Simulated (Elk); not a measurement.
# BaS: spectra and momentum densities in Elk, part 2 of 2

What do optics, loss spectra, masses and momentum densities look like from an all-electron calculation? Runs: reference run (Elk).

Elk 11.2.3, locally patched; DFT PBEsol; atomic units in input and logs.

## (4) Reference run, optics, Elk

elk.in

```
tasks
  121

xctype
  22

rgkmax
  7.5

gmaxvr
  14.0

lmaxapw
  9

lmaxo
  7

lmaxi
  2

nrmtscf
  1.5

lradstp
  4

nempty
  22

epspot
  1e-06

epsengy
  0.0001

maxscl
  150

swidth
  0.004

lorbcnd
  .true.

nxlo
  3

intraband
  .false.

sppath
  './'

avec
  0.00000000000 6.03531281052 6.03531281052
  6.03531281052 0.00000000000 6.03531281052
  6.03531281052 6.03531281052 0.00000000000

atoms
  2
  'Ba.in'
  1
  0.000000000000 0.000000000000 0.000000000000   0.000 0.000 0.000
  'S.in'
  1
  0.500000000000 0.500000000000 0.500000000000   0.000 0.000 0.000

ngridk
  12 12 12

wplot
  125 100 0
  0.007350 0.926083

optcomp
  1 1
  2 2
  3 3
```

Started as:

```sh
$ OMP_NUM_THREADS=1 elk
```

Standard output:

```text
┌─────────────────────────────────┐
│ Elk code version 11.2.3 started │
└─────────────────────────────────┘

Info(readinput): the functional depends on the density's gradient
 twice the muffin-tin radial points are taken where nrmtscf is not given

┌────────────────────┐
│ Current task : 121 │
└────────────────────┘

Info(dielectric):
 dielectric tensor written to EPSILON_ij.OUT
 optical conductivity written to SIGMA_ij.OUT
 for components
  i = 1, j = 1
  i = 2, j = 2
  i = 3, j = 3

┌──────────────────┐
│ Elk code stopped │
└──────────────────┘
```

Run time: 16 s. Hardware: 1 thread of Arm Neoverse V2, shared host; peak memory 0.06 GiB.

Dielectric function (independent particles; smoothed further over energy, so single values depart from the program's file; independent particles, no excitons); n, R and the loss function are for light polarised along x:

```tsv
E (eV)	Re εxx	Im εxx	n	R	loss
1.0	5.64	0.05	2.38	0.166	0.002
2.0	6.58	0.49	2.57	0.194	0.011
3.0	6.67	2.09	2.61	0.209	0.043
4.0	6.43	3.45	2.62	0.226	0.065
5.0	6.01	5.30	2.65	0.260	0.083
6.0	3.31	7.08	2.36	0.303	0.116
7.0	-0.06	6.21	1.75	0.345	0.161
8.0	-1.20	3.78	1.18	0.357	0.240
9.0	-0.64	2.23	0.92	0.289	0.414
10.0	-0.42	1.33	0.70	0.264	0.682
11.0	0.33	0.66	0.73	0.085	1.208
12.0	1.39	0.77	1.22	0.029	0.306
13.0	1.36	1.38	1.28	0.067	0.369
14.0	1.45	1.77	1.37	0.092	0.337
15.0	0.95	2.02	1.26	0.123	0.406
16.0	0.81	1.88	1.20	0.120	0.449
17.0	0.64	2.26	1.22	0.156	0.410
18.0	-0.44	2.09	0.92	0.259	0.458
19.0	-0.65	1.20	0.60	0.330	0.643
20.0	-0.33	0.82	0.53	0.283	1.051
21.0	-0.31	0.69	0.47	0.300	1.206
22.0	-0.18	0.30	0.29	0.403	2.443
23.0	0.12	0.22	0.43	0.186	3.524
24.0	0.20	0.21	0.49	0.132	2.513
25.0	0.27	0.21	0.56	0.094	1.757
```

## (5) Reference run, band lines, Elk

elk.in: that of step 4 with these lines changed.

```diff
@@ -1,3 +1,3 @@
 tasks
-  121
+  20
 
@@ -40,3 +40,3 @@
 swidth
-  0.004
+  0.001
 
@@ -47,5 +47,2 @@
   3
-
-intraband
-  .false.
 
@@ -71,9 +68,5 @@
 
-wplot
-  125 100 0
-  0.007350 0.926083
-
-optcomp
-  1 1
-  2 2
-  3 3
+plot1d
+  2 9
+  0.5000000000 0.4796679560 -0.0203320440
+  0.5000000000 0.5203320440 0.0203320440
```

Started as:

```sh
$ OMP_NUM_THREADS=1 elk
```

The terminal shows:

```text
┌─────────────────────────────────┐
│ Elk code version 11.2.3 started │
└─────────────────────────────────┘

Info(readinput): the functional depends on the density's gradient
 twice the muffin-tin radial points are taken where nrmtscf is not given

┌───────────────────┐
│ Current task : 20 │
└───────────────────┘

Info(bandstr):
 Band structure plot written to BAND.OUT

 Fermi energy is at zero in plot

 Vertex location lines written to BANDLINES.OUT

┌──────────────────┐
│ Elk code stopped │
└──────────────────┘
```

Run time: 14 s. Hardware: 1 thread of Arm Neoverse V2, shared host; peak memory 0.07 GiB.

Masses from fits along short lines (electron masses, negative for holes):

```tsv
side	k	direction	branch	mass
conduction	(0.500, 0.500, 0.000)	100	1	0.323
conduction	(0.500, 0.500, 0.000)	001	1	1.273
conduction	(0.500, 0.500, 0.000)	110	1	0.324
conduction	(0.500, 0.500, 0.000)	111	1	0.431
valence	(0.000, 0.000, 0.000)	100	3	-0.217
valence	(0.000, 0.000, 0.000)	100	2	-2.625
valence	(0.000, 0.000, 0.000)	100	1	-2.626
valence	(0.000, 0.000, 0.000)	001	3	-0.217
valence	(0.000, 0.000, 0.000)	001	2	-2.622
valence	(0.000, 0.000, 0.000)	001	1	-2.626
valence	(0.000, 0.000, 0.000)	110	3	-0.306
valence	(0.000, 0.000, 0.000)	110	2	-0.579
valence	(0.000, 0.000, 0.000)	110	1	-2.628
valence	(0.000, 0.000, 0.000)	111	3	-0.355
valence	(0.000, 0.000, 0.000)	111	2	-0.782
valence	(0.000, 0.000, 0.000)	111	1	-0.781
```

## (6) Reference run, Compton profiles, Elk

elk.in: that of step 5 with these lines changed.

```diff
@@ -1,3 +1,4 @@
 tasks
-  20
+  1
+  170
 
@@ -28,3 +29,3 @@
 nempty
-  22
+  4
 
@@ -37,3 +38,3 @@
 maxscl
-  150
+  1
 
@@ -47,2 +48,5 @@
   3
+
+hkmax
+  8
 
@@ -66,7 +70,2 @@
 ngridk
-  12 12 12
-
-plot1d
-  2 9
-  0.5000000000 0.4796679560 -0.0203320440
-  0.5000000000 0.5203320440 0.0203320440
+  8 8 8
```

Later starts in the same folder change the input so (the last one is shown):

elk.in: that of step 6 with these lines changed.

```diff
@@ -1,4 +1,3 @@
 tasks
-  1
-  170
+  171
 
@@ -38,3 +37,3 @@
 maxscl
-  1
+  150
 
@@ -71 +70,6 @@
   8 8 8
+
+plot1d
+  2 17
+  0.0 0.0 0.0
+  4.4365897938 4.4365897938 4.4365897938
```

Started as:

```sh
$ OMP_NUM_THREADS=1 elk
```

Standard output:

```text
┌─────────────────────────────────┐
│ Elk code version 11.2.3 started │
└─────────────────────────────────┘

Info(readinput): the functional depends on the density's gradient
 twice the muffin-tin radial points are taken where nrmtscf is not given

┌──────────────────┐
│ Current task : 1 │
└──────────────────┘

┌────────────────────┐
│ Current task : 170 │
└────────────────────┘

Info(writeemd): electron momentum density written to EMD.OUT
 for all H+k-vectors up to |H+k| < hkmax

┌──────────────────┐
│ Elk code stopped │
└──────────────────┘
```

INFO.OUT:

```text
┌─────────────────────────┐
│ Elk code version 11.2.3 │
└─────────────────────────┘

All units are atomic (Hartree, Bohr, etc.)

┌──────────────────────────────────────────┐
│ Ground-state run resuming from STATE.OUT │
└──────────────────────────────────────────┘

Lattice vectors :
   0.000000000       6.035312811       6.035312811
   6.035312811       0.000000000       6.035312811
   6.035312811       6.035312811       0.000000000

Reciprocal lattice vectors :
 -0.5205351822      0.5205351822      0.5205351822
  0.5205351822     -0.5205351822      0.5205351822
  0.5205351822      0.5205351822     -0.5205351822

Unit cell volume      :    439.6725469
Brillouin zone volume :   0.5641703471

Muffin-tin inner radius fraction :   0.1000000000E-01

Nuclei treated as point charges

Species : 1 (Ba)
 parameters loaded from : Ba.in
 name : barium
 nuclear charge    :   -56.00000000
 electronic charge :    56.00000000
 atomic mass :    250331.8071
 muffin-tin radius :    2.800000000
 number of radial points in muffin-tin :   1049
 inner part over the whole radius :   0.9883715327E-02
 number on inner part of muffin-tin    :    757
 approximate nuclear radius :   0.9171481901E-04
 number of mesh points to nuclear radius :    396
 atomic positions (lattice), magnetic fields (Cartesian) :
  1 :   0.00000000  0.00000000  0.00000000    0.00000000  0.00000000  0.00000000

Species : 2 (S)
 parameters loaded from : S.in
 name : sulphur
 nuclear charge    :   -16.00000000
 electronic charge :    16.00000000
 atomic mass :    58450.91931
 muffin-tin radius :    2.200000000
 number of radial points in muffin-tin :    597
 inner part over the whole radius :   0.9686679826E-02
 number on inner part of muffin-tin    :    421
 approximate nuclear radius :   0.6195814986E-04
 number of mesh points to nuclear radius :    199
 atomic positions (lattice), magnetic fields (Cartesian) :
  1 :   0.50000000  0.50000000  0.50000000    0.00000000  0.00000000  0.00000000

Total number of atoms per unit cell :    2
Total muffin-tin volume :    136.5545607
 ratio of muffin-tin to unit cell volume :   0.3105824133

Spin treatment :
 spin-unpolarised

Number of Bravais lattice symmetries :   48
Number of crystal symmetries         :   48
Crystal has inversion symmetry
Real symmetric eigensolver will be used

k-point grid :      8     8     8
k-point offset :    0.000000000       0.000000000       0.000000000
k-point set is reduced with full crystal symmetry group
Total number of k-points :       29

Muffin-tin radius times maximum |G+k| :    7.500000000
 using average radius
Maximum |G+k| for APW functions       :    3.000000000
Maximum (1/2)|G+k|²                   :    4.500000000
Maximum |G| for potential and density :    14.00000000
Constant for pseudocharge density :   10
 order of it for each species :   17  17
 order of it for pair densities of each species (exact exchange by exxq0 0: 18) :   14   8
Radial integration step length :    4

G-vector grid sizes :     40    40    40
Number of G-vectors :    20275

Maximum angular momentum used for
 APW functions            :    9
 outer part of muffin-tin :    7
 inner part of muffin-tin :    2

Total nuclear charge    :   -72.00000000
Total core charge       :    46.00000000
Total valence charge    :    26.00000000
Total excess charge     :    0.000000000
Total electronic charge :    72.00000000

Effective Wigner radius, rₛ :    1.133886056

Number of empty states         :      8
Total number of valence states :     22
Total number of core states    :     46

Conduction state local-orbitals added automatically
Third-order local-orbitals added for an l without core states : F
Total number of local-orbitals :    223

Exchange-correlation functional :     22     0     0
 PBEsol, Phys. Rev. Lett. 100, 136406 (2008)
 gradient requirement :    1
 generalised gradient approximation (GGA)

Smearing type :    3
 Fermi-Dirac
Smearing width :   0.1000000000E-02
Effective electronic temperature (K) :    315.7750248

Mixing type :    3
 Broyden mixing, J. Phys. A: Math. Gen. 17, L317 (1984)

Potential read in from STATE.OUT

┌──────────────────────────────┐
│ Self-consistent loop started │
└──────────────────────────────┘

┌─────────────────┐
│ Loop number : 1 │
└─────────────────┘

Reached self-consistent loops maximum

Energies :
 Fermi                       :     0.16435716359082
 sum of occupied eigenvalues :     -5231.3879532443
 electron kinetic            :      9084.3604180784
 core electron kinetic       :      8805.7374242434
 Coulomb                     :     -17399.080138401
 Coulomb potential           :     -14026.345855124
 nuclear-nuclear             :     -725.09304965581
 electron-nuclear            :     -19331.567371919
 Hartree                     :      2657.5802831738
 Madelung                    :     -10385.907210839
 xc potential                :     -289.40251619834
 exchange                    :     -216.00351005868
 correlation                 :     -4.1730159478041
 electron entropic           :    -0.20853538568408E-11
 total energy                :     -8534.8962463288

Density of states at Fermi energy :   0.9999923712E-07
 (states/Hartree/unit cell)

Estimated indirect band gap :   0.7649282862E-01
 from k-point 1 to k-point 21
Estimated direct band gap   :   0.8053832831E-01
 at k-point 21

Charges :
 core                        :    46.00000000
 valence                     :    26.00000000
 interstitial                :    3.815635237
 muffin-tins (core leakage)
  species : 1 (Ba)
   atom 1                    :    53.68009194     (  0.4539557459E-05)
  species : 2 (S)
   atom 1                    :    14.50427282     (  0.6937222470E-04)
 total in muffin-tins        :    68.18436476
 total calculated charge     :    71.99970998
 total charge                :    72.00000000
 error                       :   0.2900163183E-03

┌──────────────────────────────┐
│ Self-consistent loop stopped │
└──────────────────────────────┘
```

It took 89 s on 1 thread of Arm Neoverse V2, shared host; peak memory 0.09 GiB.

Compton profiles of the valence electrons along Cartesian directions, one start of task 171 for each (the time above is their sum). J(p) is Elk's output over the volume of the zone, p in 1/bohr, momenta cut at hkmax = 8:

```tsv
p	J 100	J 110	J 111
0.0	10.394	10.238	10.176
0.2	10.063	9.937	9.953
0.5	8.263	8.511	8.608
0.8	5.996	6.183	6.104
1.0	4.259	3.857	3.851
1.2	2.432	2.543	2.567
1.5	1.884	1.941	1.933
1.8	1.636	1.631	1.630
2.0	1.485	1.463	1.461
2.2	1.331	1.333	1.332
2.5	1.203	1.203	1.203
2.8	1.065	1.064	1.065
3.0	0.931	0.923	0.923
3.2	0.779	0.782	0.782
3.5	0.645	0.649	0.650
3.8	0.529	0.532	0.531
4.0	0.432	0.427	0.427
```

## (7) The runs together

| run | mesh | volume (Å³/atom) | gap (eV) | direct gap (eV) |
| --- | --- | --- | --- | --- |
| PBEsol | 12×12×12 | 32.58 | 2.08 | 2.19 |

## (8) Results

What follows sums up all 2 parts.

| quantity | value |
| --- | --- |
| gap, PBEsol | 2.08 eV |
| strongest local maximum of Im εxx and peak of the loss along x, PBEsol, independent particles | 6.0 and 22.6 eV |
| lightest electron mass, PBEsol | 0.323 |
| J(0) along 100 | 10.39 |

The gap on the mesh is 2.08 eV; semilocal functionals usually give too little. Measured gap of BaS: 3.806 eV (indirect; 2 K; a printed reference work, monograph, original work of 1988). This calculation gives 2.08 eV (-45.3 %). That is the PBEsol value, without temperature or excitons. Spectra are summed at the mesh's points alone, so fine wiggles come from the mesh. Cautions: no spin-orbit coupling on heavy atoms.
